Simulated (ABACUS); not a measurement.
ThSi2 under changes of volume

One of the cells (19.732 Å³/atom); the others are scaled copies at fixed shape and fractional positions:

```
Th Si
1.0
     4.01139    0.00000    0.00000
    -2.00570    3.47397    0.00000
     0.00000    0.00000    4.24795
Th Si
1 2
Direct
  0.00000 0.00000 0.00000
  0.66667 0.33333 0.50000
  0.33333 0.66667 0.50000
```

```yaml
Program: ABACUS 3.10.1
Functional: PBE
Potentials_or_basis: PseudoDojo NC SR 0.4.1 PBE standard, unnamed-code NC actinides
Cutoff: 952 eV
Density_cutoff: 3810 eV
Basis: plane waves
k_mesh: 8 × 8 × 6
Occupations: fermi-dirac, width 0.05 eV
Spin: no spin polarisation
```

```csv
volume (Å³/atom),energy over the lowest point (meV/atom),pressure (GPa)
18.572,70.17,13.2
18.959,?,?
19.345,22.25,6.9
19.732,8.91,4.2
20.119,1.70,1.8
20.506,0.00,-0.4
```

Problem. What does the run at 18.959 Å³/atom give?

Solution. Energy over the lowest point 42.42 meV/atom; pressure 9.9 GPa.

Worked out: A Birch-Murnaghan fit of order 3 (a polynomial in V^(-2/3)) to the other rows has its minimum at 20.44 Å³/atom with B0 = V·E''(V) = 110 GPa and B' = 4.7 at fixed shape and positions, which overstates the stiffness. It gives 42.37 meV/atom at 18.959 Å³/atom, against the run's 42.42, and -dE/dV = 9.9 GPa, against 9.9.

Energies are extrapolated to zero smearing.

Caveats: there are fewer bands than atomic start orbitals, so a level may be missed at k points of high symmetry.

Timing: 6 timed runs behind this (PBE equation of state; inputs of 3 atoms) took 9.7 to 12 s of wall time each (median 12 s), on 4 MPI ranks of Intel Xeon 6975P-C (Granite Rapids). Launch command: `OMP_NUM_THREADS=1 mpirun -np 4 abacus > log`. The hosts were shared with other jobs.
